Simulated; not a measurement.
**Cu3Pd under changes of volume**

One of the cells (12.561 Å³/atom); the others are scaled copies at fixed shape and fractional positions:

```xyz
4
Lattice="3.6900 0.0000 0.0000 0.0000 3.6900 0.0000 0.0000 0.0000 3.6900" Properties=species:S:1:pos:R:3 pbc="T T T"
Pd    0.0000    0.0000    0.0000
Cu    1.8450    1.8450    0.0000
Cu    1.8450    0.0000    1.8450
Cu    0.0000    1.8450    1.8450
```

```yaml
Program: an electronic-structure code
Functional: r2SCAN
Potentials_or_basis: all-electron LAPW, scalar-relativistic
Cutoff: 269 eV (chosen from the basis error)
Basis_error_allowed: 0.002 eV/atom
k_mesh: 7 × 7 × 7
Occupations: fermi-dirac, width 0.05 eV
Spin: no spin polarisation
```

```tsv
volume (Å³/atom)	energy over the lowest point (meV/atom)	pressure (GPa)
11.807	?	?
12.058	4.68	4.9
12.310	0.00	1.2
12.561	0.90	-2.2
12.812	6.71	-5.1
13.063	16.87	-7.7
13.315	30.86	-10.0
```

Task: What does the run at 11.807 Å³/atom give?

Result: Energy over the lowest point 15.67 meV/atom; pressure 9.2 GPa.

Worked out: A Birch-Murnaghan fit of order 3 (a polynomial in V^(-2/3)) to the other rows has its minimum at 12.39 Å³/atom with B0 = V·E''(V) = 168 GPa and B' = 5.2. It gives 15.69 meV/atom at 11.807 Å³/atom, against the run's 15.67, and -dE/dV = 9.2 GPa, against 9.2.

Energies are extrapolated to zero smearing.

Time and hardware: 7 timed runs behind this (r2SCAN single point; inputs of 4 atoms) took 11 to 12 s of wall time each (median 12 s), on 2 threads of Arm Neoverse V2. Launch command: `dft run input.yaml --threads 2 --pin off --max-ram 8192MiB --backend cpu --events-out ev --progress --plain --runs-dir out`. The hosts were shared, and the program was a development build.
